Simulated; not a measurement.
# TiSe2 under changes of volume

One of the cells (21.671 Å³/atom); the others are scaled copies at fixed shape and fractional positions:

```
Se Ti
1.0
     3.53600    0.00000    0.00000
    -1.76800    3.06227    0.00000
     0.00000    0.00000    6.00400
Se Ti
2 1
Direct
  0.66667 0.33333 0.74480
  0.33333 0.66667 0.25520
  0.00000 0.00000 0.00000
```

| Item | Value |
| --- | --- |
| Program | unnamed code |
| Functional | rPW86-PBE |
| Potentials or basis | built-in PAW |
| Cutoff | 420 eV (not typed: the program's choice for these potentials) |
| k mesh | 9 × 9 × 5 |
| Occupations | fermi-dirac, width 0.05 eV |
| Spin | no spin polarisation |

```csv
volume (Å³/atom),energy over the lowest point (meV/atom),pressure (GPa),largest force (eV/Å)
20.371,91.04,12.0,0.975
20.804,62.05,9.5,0.733
21.237,39.32,7.3,0.509
21.671,22.26,5.3,0.300
22.104,10.34,3.5,0.105
22.538,?,?,?
22.971,0.00,0.4,0.247
```

Task: What does the run at 22.538 Å³/atom give?

Result: Energy over the lowest point 3.06 meV/atom; pressure 1.9 GPa; largest force 0.077 eV/Å.

Worked out: A Birch-Murnaghan fit of order 3 (a polynomial in V^(-2/3)) to the other rows has its minimum at 23.10 Å³/atom, just outside them, with B0 = V·E''(V) = 73 GPa and B' = 4.3 at fixed shape and positions, which overstates the stiffness. It gives 3.06 meV/atom at 22.538 Å³/atom, against the run's 3.06, and -dE/dV = 1.9 GPa, against 1.9.

Energies are extrapolated to zero smearing.

Caveats: the PAW data sets come from PBE, with cores solved anew for the run's functional, which leaves a small shift of forces and pressure.

Timing: 7 timed runs behind this (rPW86-PBE single point; inputs of 3 atoms) took 1.4 to 3 s of wall time each (median 1.9 s), on 2 threads of Intel Xeon 6975P-C (Granite Rapids). Launch command: `dft run input.yaml --threads 2 --pin off --max-ram 5120MiB --backend cpu --events-out ev --progress --plain --runs-dir out`. The hosts were shared with other jobs. The program was a development build.
